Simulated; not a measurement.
MnAu: the effect of functional

The system is MnAu.

```
Au Mn
1.0
     3.16732    0.00000    0.00000
     0.00000    3.16732    0.00000
     0.00000    0.00000    3.28765
Au Mn
1 1
Direct
  0.00000 0.00000 0.00000
  0.50000 0.50000 0.50000
```

The cell comes from a database or a generator and needn't be the stable form of this composition.

The cell isn't the ideal one: volume scaled by 0.98.

Alike in all runs:

```yaml
Program: an electronic-structure code
Task: single point
Potentials_or_basis: built-in PAW
k_mesh: 8 × 8 × 8
Occupations: fermi-dirac, width 0.05 eV
Spin: collinear spin, ferromagnetic start
Starting_moments: "[0.0, 4.0] μB"
```

```csv
functional,cutoff,pressure (GPa),moment (μB)
LDA,420 eV (not typed: the program's choice for these potentials),?,?
PBEsol,420 eV (not typed: the program's choice for these potentials),-6.0,4.06
r2SCAN,500 eV (not typed: the program's choice for these potentials),0.7,4.32
```

Question: What does the run with functional LDA give?

Answer: Pressure -11.6 GPa; moment 3.97 μB.

Caveats: the PAW data sets come from PBE, with cores solved anew for the run's functional, which leaves a small shift of forces and pressure; the magnetic or orbital state may not be the lowest (some runs).

Runs at the PBE level aren't shown here.

Wall times with 2 atoms in the input: LDA single point, 11 s; PBEsol single point, 15 s; r2SCAN single point, 29 s. They ran on 2 threads of Intel Xeon at 2.5 GHz (Skylake/Cascade Lake). Each time covers all that its run computed. The hosts were shared, and the program was a development build.
